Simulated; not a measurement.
All numbers below come from DFT PBE, scalar-relativistic, plane waves, PAW. Settings: cutoff 420 eV, Γ-centred meshes spaced at most about 0.3 Å⁻¹ (2π included), Gaussian smearing. No spin polarisation in the final relaxations.

Temperature and zero-point effects are left out.

Two forms of ZnSe₂ were relaxed alike.

A.

```
CELL_PARAMETERS angstrom
6.36406 0.00000 0.00000
0.00000 6.36406 0.00000
0.00000 0.00000 6.36406
ATOMIC_POSITIONS crystal
Zn 0.50000 0.50000 0.00000
Zn 0.50000 0.00000 0.50000
Zn 0.00000 0.50000 0.50000
Zn 0.00000 0.00000 0.00000
Se 0.10862 0.89138 0.39138
Se 0.89138 0.39138 0.10862
Se 0.39138 0.10862 0.89138
Se 0.60862 0.60862 0.60862
Se 0.89138 0.10862 0.60862
Se 0.10862 0.60862 0.89138
Se 0.60862 0.89138 0.10862
Se 0.39138 0.39138 0.39138
```

B.

```
CELL_PARAMETERS angstrom
5.28040 0.00000 0.00000
0.00000 5.28040 0.00000
0.00000 0.00000 11.04127
ATOMIC_POSITIONS crystal
Zn 0.00550 0.46965 0.50090
Zn 0.99450 0.53035 0.00090
Zn 0.53035 0.00550 0.75090
Zn 0.46965 0.99450 0.25090
Se 0.88128 0.31552 0.81245
Se 0.68588 0.12266 0.43653
Se 0.31552 0.11872 0.56245
Se 0.12266 0.31412 0.18653
Se 0.31412 0.87734 0.93653
Se 0.11872 0.68448 0.31245
Se 0.87734 0.68588 0.68653
Se 0.68448 0.88128 0.06245
```

Question: Which is lower in energy, and by how much?

Answer: A is lower, by 51 meV/atom. A has the pyrite type, space group Pa-3 (No. 205), 21.5 Å³/atom and a gap of 0.81 eV on its mesh; B has space group P4_1 (No. 76), 25.7 Å³/atom and a gap of 0.88 eV. Counting Se atoms around Zn (those within 1.25 times the shortest such distance or 1.15 times the sum of covalent radii), A has Zn 6 and B has Zn 4. A and B both hold Se–Se pairs. The denser one is the lower, and pressure would at first widen the difference. In A, Zn has 6 Se at 2.68 Å; around Se lie 1 Se at 2.39 Å and 3 Zn at 2.68 Å. In B, Zn has 4 Se at 2.44–2.59 Å; Se on its first site has 1 Se at 2.40 Å and 2 Zn at 2.44–2.56 Å; Se on its second site has 1 Se at 2.40 Å, 1 Zn at 2.44 Å and 1 Zn at 2.59 Å. Origin: A is a Materials Project cell, relaxed; B was invented.

Kohn–Sham gaps at this level usually fall short of measured ones.

Of two of the runs behind this (PBE cell relaxation; inputs of 12 atoms), the shorter took 37 s of wall time and the longer 3.6 min, on one thread of Intel Xeon 6975P-C (Granite Rapids). Launch command: `dft run input.yaml --threads 1 --pin off --max-ram 2560MiB --backend cpu --events-out ev --progress --plain --runs-dir out`. The hosts were shared, and the program was a development build.
